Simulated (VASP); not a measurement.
Crystal: YSe.

```
CELL_PARAMETERS angstrom
0.00000 2.87838 2.87838
2.87838 0.00000 2.87838
2.87838 2.87838 0.00000
ATOMIC_POSITIONS crystal
Y 0.50000 0.50000 0.50000
Se 0.00000 0.00000 0.00000
```

The cell comes from a database or a generator and needn't be the stable form of this composition.

```yaml
Program: VASP 6.6.1
Task: relaxation of cell and atoms
Functional: PBE
Dispersion: D3(BJ)
Potentials_or_basis: VASP PAW PBE potentials, release 64 (Y_sv, Se)
Cutoff: 600 eV
k_mesh: 16 × 16 × 16
Occupations: gaussian, width 0.1 eV
Spin: no spin polarisation
```

At the start: pressure -2.3 GPa; volume 23.85 Å³/atom.

Where does the relaxation end?

Over 3 steps the energy falls by 5.1 meV/atom and the volume is 23.16 Å³/atom (-2.9 %); space group Fm-3m (No. 225, to 0.05 Å).

Step by step:
| step | energy change (eV) | largest force (eV/Å) | pressure (GPa) | volume (Å³) |
| --- | --- | --- | --- | --- |
| 1 | 0.0000 | 0.0000 | -2.34 | 47.70 |
| 2 | -0.0043 | 0.0000 | 1.94 | 45.33 |
| 3 | -0.0103 | 0.0000 | 0.00 | 46.33 |

Final structure:
```yaml
crystal:
  lattice:
    - [0.00000, 2.85063, 2.85063]
    - [2.85063, 0.00000, 2.85063]
    - [2.85063, 2.85063, 0.00000]
  atoms:
    - { symbol: Y, position: [0.50000, 0.50000, 0.50000] }
    - { symbol: Se, position: [0.00000, 0.00000, 0.00000] }
```

Caveat: pairwise dispersion overbinds metals, which lowers pressure and volume.

Time and hardware: the PBE+D3(BJ) cell relaxation behind this (2 atoms in its input) took 5.9 min (wall time) on one MPI rank of Intel Xeon Platinum 8488C (Sapphire Rapids). The command was `mpirun -np 1 vasp_std > vasp.out`. The host was shared with other jobs, which can slow a run.
